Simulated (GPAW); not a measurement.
The system is CuF2.

```
Cu F
1.0
     3.74701    0.00000    0.00000
     0.00000    3.74701    0.00000
     0.00000    0.00000    3.60731
Cu F
1 2
Direct
  0.00000 0.00000 0.00000
  0.00000 0.50000 0.00000
  0.50000 0.00000 0.00000
```

The cell comes from a database or a generator and needn't be the stable form of this composition.

Base run:

```yaml
Program: GPAW 26.7.0
Functional: PBEsol
Potentials_or_basis: PAW data sets generated in the run's folder for this functional
Cutoff: 800 eV
Basis: pw
k_mesh: 7 × 7 × 7
Occupations: fermi-dirac, width 0.05 eV
Spin: no spin polarisation
Hubbard_terms: Cu d U = 8 eV
```

Its results: pressure -3.4 GPa.

**Question.** The run is repeated on the same cell with these changes: hubbard terms from Cu d U = 8 eV to Cu d U = 2 eV. What comes out?

**Answer.** Pressure -2.9 GPa.

Caveats: an odd number of electrons without spin polarisation forces a metal; a magnetic or distorted state may lie lower; the run has no spin polarisation; U without spin polarisation on a metal has little footing.

Not every run made on this cell is shown here.

Two timed runs behind this (PBEsol+U band structure; inputs of 3 atoms) took 49 s of wall time each, on one thread of AMD EPYC 7R43 (Zen 3). The hosts were shared with other jobs, which can slow a run.
